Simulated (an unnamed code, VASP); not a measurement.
## One calculation of HgSe, two programs

INCAR

```
SYSTEM = HgSe
PREC     = Accurate       ! precision mode
ENCUT    = 520            ! plane-wave cutoff, eV
EDIFF    = 1E-7           ! SCF threshold, eV
ISMEAR   = 0              ! smearing method
SIGMA    = 0.1            ! smearing width, eV
LREAL    = .FALSE.        ! projectors in reciprocal space
LASPH    = .TRUE.         ! aspherical terms in the spheres
NELM     = 100            ! most SCF steps
ALGO     = Fast           ! electronic algorithm
ISIF     = 2              ! what is computed and relaxed
LWAVE    = .FALSE.        ! write WAVECAR
LCHARG   = .FALSE.        ! write CHGCAR
GGA      = PS             ! functional
NBANDS   = 16             ! bands
```

KPOINTS

```
regular mesh
0
G
  8 8 8
  0 0 0
```

POSCAR

```
HgSe
1.0
    0.0000000000      3.0390000000      3.0390000000
    3.0390000000      0.0000000000      3.0390000000
    3.0390000000      3.0390000000      0.0000000000
Hg Se
1 1
Direct
    0.0000000000      0.0000000000      0.0000000000
    0.7500000000      0.7500000000      0.7500000000
```

File input.yaml:

```yaml
crystal:
  lattice:
    - [0.0, 3.039, 3.039]
    - [3.039, 0.0, 3.039]
    - [3.039, 3.039, 0.0]
  atoms:
    - { symbol: Hg, position: [0.0, 0.0, 0.0] }
    - { symbol: Se, position: [0.75, 0.75, 0.75] }
kpoints:
  mp_grid: { grid: [8, 8, 8] }
scf:
  occupations: { method: gaussian, width: 0.1 }
hamiltonian:
  xc: pbesol
  pseudopotentials: { kind: all_electron, lapw: { basis_error: 0.001 } }
output:
  forces: true
  stress: true
  eigenvalues: true
```

Alike in both runs: task single point; functional PBEsol; k mesh 8 × 8 × 8; occupations gaussian, width 0.1 eV; no spin polarisation.

|  | VASP | unnamed code |
| --- | --- | --- |
| version | VASP 6.6.1 | unnamed code |
| potentials or method | VASP PAW PBE potentials, release 64 (Hg, Se) | all-electron LAPW, scalar-relativistic |
| plane-wave cutoff (eV) | 520 | see its input |

The unnamed code gave:

```
gap on the k mesh at the Fermi level (eV) : none
pressure (GPa)                            : 1.5
```

Problem. Estimate VASP's values.

Solution. gap on the k mesh at the Fermi level (eV): none; pressure (GPa): 1.8.

A gap of «none» marks a metal or a gap that the smearing closes. The unnamed code ran all-electron here, so the differences hold the error of VASP's frozen core and of both bases.

Caveats: the PAW data sets were made with another functional, which shifts forces and pressure a little (VASP). The runs have no spin-orbit coupling, so splittings on Hg are missing.

How long it took:

|  | VASP | unnamed code |
| --- | --- | --- |
| wall time | not given | 27 s |
| run on | 1 core | 1 thread |
| processor | Intel Xeon Platinum 8488C (Sapphire Rapids) | Intel Xeon at 2.5 GHz (Skylake/Cascade Lake) |
| launch command | `mpirun -np 1 vasp_std > vasp.out` | `dft run input.yaml --threads 1 --pin off --max-ram 3072MiB --backend cpu --events-out ev --progress --plain --runs-dir out` |

Each run was timed once on a host shared with other jobs, which can slow it. A run may also have computed things that aren't shown. The unnamed code was a development build. These times show the scale of the cost.
